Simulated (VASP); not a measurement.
# FeSi2 (Linzhiite) (P4/mmm) in VASP: notebook, part 2 of 2

VASP 6.6.1. The steps go on from the part before.

## Step 6: Equation of state, PBEsol, collinear spin, ferromagnetic start, 12.81 Å³/atom (volume scaled by 1.04)

File INCAR:

```
SYSTEM = FeSi2
  PREC = Accurate
  ENCUT = 520
  EDIFF = 1E-7
  ISMEAR = -1
  SIGMA = 0.05
  LREAL = .False.
  LASPH = .True.
  NELM = 100
  ALGO = Normal
  ISIF = 2
  LWAVE = .False.
  LCHARG = .False.
  ISPIN = 2
  MAGMOM = 3 0 0
  LORBIT = 11
  LMAXMIX = 4
  GGA = PS
  NBANDS = 19
```

File KPOINTS:

```
regular mesh
0
Gamma
  10 10 5
  0 0 0
```

File POSCAR:

```
FeSi2
1.0
    2.7193198399      0.0000000000      0.0000000000
    0.0000000000      2.7193198399      0.0000000000
    0.0000000000      0.0000000000      5.1954814228
Fe Si
1 2
Direct
    0.0000000000      0.0000000000      0.0000000000
    0.5000000000      0.5000000000      0.7300000000
    0.5000000000      0.5000000000      0.2700000000
```

Potentials or basis: VASP PAW PBE potentials, release 64 (Fe, Si).

Run with:

```
$ cat potpaw_PBE.64/Fe/POTCAR potpaw_PBE.64/Si/POTCAR > POTCAR
$ mpirun -np 1 vasp_std > vasp.out
```

Run time: 48 s. Hardware: 1 thread of Intel Xeon 6975P-C (Granite Rapids), shared host; peak memory 0.19 GiB.

It converged, with:

* Free energy: -21.9089 eV
* Pressure: -8.3 GPa
* Largest force: 0.083 eV/Å
* Band gap on the k mesh: none (metal or under the smearing width)
* Net moment: 0.05 μB per cell
* Site moments: Fe +0.05; Si -0.00 μB
* Valence electrons inside the program's atomic spheres: Fe 7.76; Si 1.60

Caveat: the starting moments collapsed, and a magnetic state may lie lower; the PAW data sets were made with another functional, which shifts forces and pressure a little.

## Step 7: Equation of state, PBEsol, collinear spin, ferromagnetic start, 13.05 Å³/atom (volume scaled by 1.06)

INCAR is that of step 6.

KPOINTS is that of step 6.

File POSCAR:

```
FeSi2
1.0
    2.7366408154      0.0000000000      0.0000000000
    0.0000000000      2.7366408154      0.0000000000
    0.0000000000      0.0000000000      5.2285745534
Fe Si
1 2
Direct
    0.0000000000      0.0000000000      0.0000000000
    0.5000000000      0.5000000000      0.7300000000
    0.5000000000      0.5000000000      0.2700000000
```

Run with:

```
$ cat potpaw_PBE.64/Fe/POTCAR potpaw_PBE.64/Si/POTCAR > POTCAR
$ mpirun -np 1 vasp_std > vasp.out
```

It took 44 s on 1 thread of Intel Xeon 6975P-C (Granite Rapids), shared host; peak memory 0.2 GiB.

The run converged. Its results:

| Quantity | Value |
| --- | --- |
| Free energy | -21.8637 eV |
| Pressure | -11.2 GPa |
| Largest force | 0.003 eV/Å |
| Band gap on the k mesh | none (metal or under the smearing width) |
| Net moment | 0.08 μB per cell |
| Site moments | Fe +0.09; Si -0.00 μB |
| Valence electrons inside the program's atomic spheres | Fe 7.71; Si 1.59 |

Caveat: the PAW data sets were made with another functional, which shifts forces and pressure a little.

## Step 8: Equation of state, PBEsol, collinear spin, ferromagnetic start

Potentials or basis: VASP PAW PBE potentials, release 64 (Fe, Si).

No new run: the results of the series are fitted here.

Results:

| Property | Result |
| --- | --- |
| Equilibrium volume | 12.24 Å³/atom |
| Bulk modulus at fixed shape and positions | 205 GPa |
| Pressure derivative of the bulk modulus | 4.6 |

Energy against volume, from the lowest point:
| volume (Å³/atom) | energy (meV/atom) |
| --- | --- |
| 11.575 | 25.69 |
| 11.821 | 9.73 |
| 12.068 | 1.43 |
| 12.314 | 0.00 |
| 12.560 | 4.73 |
| 12.806 | 14.96 |
| 13.053 | 30.04 |

Caveat: the cell was scaled at fixed shape and fractional positions, which overstates the stiffness of a crystal with free parameters, most of all of layers and chains; the PAW data sets were made with another functional, which shifts forces and pressure a little.

## Step 9: Equation of state, PBE, collinear spin, ferromagnetic start, 11.57 Å³/atom (volume scaled by 0.94)

File INCAR:

```
SYSTEM = FeSi2
  PREC = Accurate
  ENCUT = 520
  EDIFF = 1E-7
  ISMEAR = -1
  SIGMA = 0.05
  LREAL = .FALSE.
  LASPH = .TRUE.
  NELM = 120
  ALGO = Normal
  ISIF = 2
  LWAVE = .FALSE.
  LCHARG = .FALSE.
  ISPIN = 2
  MAGMOM = 3 0 0
  LORBIT = 11
  LMAXMIX = 4
  GGA = PE
  NBANDS = 19
```

File KPOINTS:

```
regular mesh
0
G
  10 10 5
  0 0 0
```

File POSCAR:

```
FeSi2
1.0
    2.6292091158      0.0000000000      0.0000000000
    0.0000000000      2.6292091158      0.0000000000
    0.0000000000      0.0000000000      5.0233175655
Fe Si
1 2
Direct
    0.0000000000      0.0000000000      0.0000000000
    0.5000000000      0.5000000000      0.7300000000
    0.5000000000      0.5000000000      0.2700000000
```

Potentials or basis: VASP PAW PBE potentials, release 64 (Fe, Si).

Run with:

```
$ cat potpaw_PBE.64/Fe/POTCAR potpaw_PBE.64/Si/POTCAR > POTCAR
$ mpirun -np 1 vasp_std > vasp.out
```

Wall time 56 s (1 thread of Intel Xeon Platinum 8488C (Sapphire Rapids), shared host); peak memory 0.19 GiB.

Results (log left out):

```yaml
Free_energy: -20.0961 eV
Pressure: 18.3 GPa
Largest_force: 0.833 eV/Å
Band_gap_on_the_k_mesh: none (metal or under the smearing width)
Net_moment: 0.00 μB per cell
Valence_electrons_inside_the_program's_atomic_spheres: Fe 8.06; Si 1.67
```

Caveat: the starting moments collapsed, and a magnetic state may lie lower.

## Step 10: Equation of state, PBE, collinear spin, ferromagnetic start, 11.82 Å³/atom (volume scaled by 0.96)

File INCAR:

```
SYSTEM = FeSi2
ALGO = Normal
EDIFF = 1E-7
ENCUT = 520
GGA = PE
ISIF = 2
ISMEAR = -1
ISPIN = 2
LASPH = .True.
LCHARG = .False.
LMAXMIX = 4
LORBIT = 11
LREAL = .False.
LWAVE = .False.
MAGMOM = 3 0 0
NBANDS = 19
NELM = 150
PREC = Accurate
SIGMA = 0.05
```

File KPOINTS:

```
k-points
0
Gamma
  10 10 5
  0 0 0
```

File POSCAR:

```
FeSi2
1.0
    2.6477252830      0.0000000000      0.0000000000
    0.0000000000      2.6477252830      0.0000000000
    0.0000000000      0.0000000000      5.0586942069
Fe Si
1 2
Direct
    0.0000000000      0.0000000000      0.0000000000
    0.5000000000      0.5000000000      0.7300000000
    0.5000000000      0.5000000000      0.2700000000
```

Run with:

```
$ cat potpaw_PBE.64/Fe/POTCAR potpaw_PBE.64/Si/POTCAR > POTCAR
$ mpirun -np 1 vasp_std > vasp.out
```

Run time: 56 s. Hardware: 1 thread of Intel Xeon Platinum 8488C (Sapphire Rapids), shared host; peak memory 0.19 GiB.

It converged, with:

* Free energy: -20.1680 eV
* Pressure: 12.9 GPa
* Largest force: 0.706 eV/Å
* Band gap on the k mesh: none (metal or under the smearing width)
* Net moment: 0.01 μB per cell
* Valence electrons inside the program's atomic spheres: Fe 7.99; Si 1.66

Caveat: the starting moments collapsed, and a magnetic state may lie lower.

## Step 11: Equation of state, PBE, collinear spin, ferromagnetic start, 12.07 Å³/atom (volume scaled by 0.98)

File INCAR:

```
SYSTEM = FeSi2
ALGO = Normal
EDIFF = 1E-7
ENCUT = 520
GGA = PE
ISIF = 2
ISMEAR = -1
ISPIN = 2
LASPH = .TRUE.
LCHARG = .FALSE.
LMAXMIX = 4
LORBIT = 11
LREAL = .FALSE.
LWAVE = .FALSE.
MAGMOM = 3 0 0
NBANDS = 19
NELM = 120
PREC = Accurate
SIGMA = 0.05
```

File KPOINTS:

```
k-points
0
G
  10 10 5
  0 0 0
```

File POSCAR:

```
FeSi2
1.0
    2.6659860344      0.0000000000      0.0000000000
    0.0000000000      2.6659860344      0.0000000000
    0.0000000000      0.0000000000      5.0935828556
Fe Si
1 2
Direct
    0.0000000000      0.0000000000      0.0000000000
    0.5000000000      0.5000000000      0.7300000000
    0.5000000000      0.5000000000      0.2700000000
```

Run with:

```
$ cat potpaw_PBE.64/Fe/POTCAR potpaw_PBE.64/Si/POTCAR > POTCAR
$ mpirun -np 1 vasp_std > vasp.out
```

Wall time 1.8 min (1 thread of Intel Xeon Platinum 8488C (Sapphire Rapids), shared host); peak memory 0.2 GiB.

Results (log left out):

| Quantity | Value |
| --- | --- |
| Free energy | -20.2163 eV |
| Pressure | 8.1 GPa |
| Largest force | 0.589 eV/Å |
| Band gap on the k mesh | none (metal or under the smearing width) |
| Net moment | 0.06 μB per cell |
| Site moments | Fe +0.06; Si -0.00 μB |
| Valence electrons inside the program's atomic spheres | Fe 7.93; Si 1.64 |

## Step 12: Equation of state, PBE, collinear spin, ferromagnetic start, 12.56 Å³/atom (volume scaled by 1.02)

File INCAR:

```
SYSTEM = FeSi2
PREC = Accurate
ENCUT = 520
EDIFF = 1E-7
ISMEAR = -1
SIGMA = 0.05
LREAL = .FALSE.
LASPH = .TRUE.
NELM = 150
ALGO = Normal
ISIF = 2
LWAVE = .FALSE.
LCHARG = .FALSE.
ISPIN = 2
MAGMOM = 3 0 0
LORBIT = 11
LMAXMIX = 4
GGA = PE
NBANDS = 19
```

File KPOINTS:

```
Automatic mesh
0
G
  10 10 5
  0 0 0
```

File POSCAR:

```
FeSi2
1.0
    2.7017753525      0.0000000000      0.0000000000
    0.0000000000      2.7017753525      0.0000000000
    0.0000000000      0.0000000000      5.1619612546
Fe Si
1 2
Direct
    0.0000000000      0.0000000000      0.0000000000
    0.5000000000      0.5000000000      0.7300000000
    0.5000000000      0.5000000000      0.2700000000
```

Potentials or basis: VASP PAW PBE potentials, release 64 (Fe, Si).

Run with:

```
$ cat potpaw_PBE.64/Fe/POTCAR potpaw_PBE.64/Si/POTCAR > POTCAR
$ mpirun -np 1 vasp_std > vasp.out
```

It took 72 s on 1 thread of Intel Xeon Platinum 8488C (Sapphire Rapids), shared host; peak memory 0.19 GiB.

Results (log left out):

- Free energy: -20.2515 eV
- Pressure: -0.2 GPa
- Largest force: 0.375 eV/Å
- Band gap on the k mesh: none (metal or under the smearing width)
- Net moment: 0.11 μB per cell
- Site moments: Fe +0.12; Si -0.00 μB
- Valence electrons inside the program's atomic spheres: Fe 7.80; Si 1.61

## Step 13: Equation of state, PBE, collinear spin, ferromagnetic start, 12.81 Å³/atom (volume scaled by 1.04)

File INCAR:

```
SYSTEM = FeSi2
ALGO     = Normal         ! electronic algorithm
EDIFF    = 1E-7           ! SCF threshold, eV
ENCUT    = 520            ! plane-wave cutoff, eV
GGA      = PE             ! functional
ISIF     = 2              ! what is computed and relaxed
ISMEAR   = -1             ! smearing method
ISPIN    = 2              ! spin polarisation
LASPH    = .True.         ! aspherical terms in the spheres
LCHARG   = .False.        ! write CHGCAR
LMAXMIX  = 4              ! l up to which the mixer works
LORBIT   = 11             ! projections on sites
LREAL    = .False.        ! projectors in reciprocal space
LWAVE    = .False.        ! write WAVECAR
MAGMOM   = 3 0 0          ! initial moments
NBANDS   = 19             ! bands
NELM     = 120            ! most SCF steps
PREC     = Accurate       ! precision mode
SIGMA    = 0.05           ! smearing width, eV
```

File KPOINTS:

```
k-points
0
Gamma
  10 10 5
  0 0 0
```

File POSCAR:

```
FeSi2
1.0
    2.7193198399      0.0000000000      0.0000000000
    0.0000000000      2.7193198399      0.0000000000
    0.0000000000      0.0000000000      5.1954814228
Fe Si
1 2
Direct
    0.0000000000      0.0000000000      0.0000000000
    0.5000000000      0.5000000000      0.7300000000
    0.5000000000      0.5000000000      0.2700000000
```

Run with:

```
$ cat potpaw_PBE.64/Fe/POTCAR potpaw_PBE.64/Si/POTCAR > POTCAR
$ mpirun -np 1 vasp_std > vasp.out
```

Run time: 68 s. Hardware: 1 thread of Intel Xeon Platinum 8488C (Sapphire Rapids), shared host; peak memory 0.19 GiB.

The run converged. Its results:

```yaml
Free_energy: -20.2425 eV
Pressure: -3.6 GPa
Largest_force: 0.278 eV/Å
Band_gap_on_the_k_mesh: none (metal or under the smearing width)
Net_moment: 0.12 μB per cell
Site_moments: Fe +0.13; Si -0.00 μB
Valence_electrons_inside_the_program's_atomic_spheres: Fe 7.75; Si 1.60
```

## Step 14: Equation of state, PBE, collinear spin, ferromagnetic start, 13.05 Å³/atom (volume scaled by 1.06)

File INCAR:

```
SYSTEM = FeSi2
ALGO = Normal
EDIFF = 1E-7
ENCUT = 520
GGA = PE
ISIF = 2
ISMEAR = -1
ISPIN = 2
LASPH = .True.
LCHARG = .False.
LMAXMIX = 4
LORBIT = 11
LREAL = .False.
LWAVE = .False.
MAGMOM = 3 0 0
NBANDS = 19
NELM = 120
PREC = Accurate
SIGMA = 0.05
```

KPOINTS is that of step 13.

File POSCAR:

```
FeSi2
1.0
    2.7366408154      0.0000000000      0.0000000000
    0.0000000000      2.7366408154      0.0000000000
    0.0000000000      0.0000000000      5.2285745534
Fe Si
1 2
Direct
    0.0000000000      0.0000000000      0.0000000000
    0.5000000000      0.5000000000      0.7300000000
    0.5000000000      0.5000000000      0.2700000000
```

Run with:

```
$ cat potpaw_PBE.64/Fe/POTCAR potpaw_PBE.64/Si/POTCAR > POTCAR
$ mpirun -np 1 vasp_std > vasp.out
```

Run time: 58 s. Hardware: 1 thread of Intel Xeon Platinum 8488C (Sapphire Rapids), shared host; peak memory 0.2 GiB.

It converged, with:

```
Free energy                                           : -20.2186 eV
Pressure                                              : -6.7 GPa
Largest force                                         : 0.187 eV/Å
Band gap on the k mesh                                : none (metal or under the smearing width)
Net moment                                            : 0.13 μB per cell
Site moments                                          : Fe +0.14; Si -0.00 μB
Valence electrons inside the program's atomic spheres : Fe 7.69; Si 1.59
```

## Step 15: Equation of state, PBE, collinear spin, ferromagnetic start

Potentials or basis: VASP PAW PBE potentials, release 64 (Fe, Si).

No new run: the results of the series are fitted here.

Results:

| Quantity | Value |
| --- | --- |
| Equilibrium volume | 12.55 Å³/atom |
| Bulk modulus at fixed shape and positions | 188 GPa |
| Pressure derivative of the bulk modulus | 4.7 |

Energy against volume, from the lowest point:
| volume (Å³/atom) | energy (meV/atom) |
| --- | --- |
| 11.575 | 51.78 |
| 11.821 | 27.81 |
| 12.068 | 11.72 |
| 12.314 | 2.70 |
| 12.560 | 0.00 |
| 12.806 | 2.98 |
| 13.053 | 10.95 |

Caveat: the cell was scaled at fixed shape and fractional positions, which overstates the stiffness of a crystal with free parameters, most of all of layers and chains.
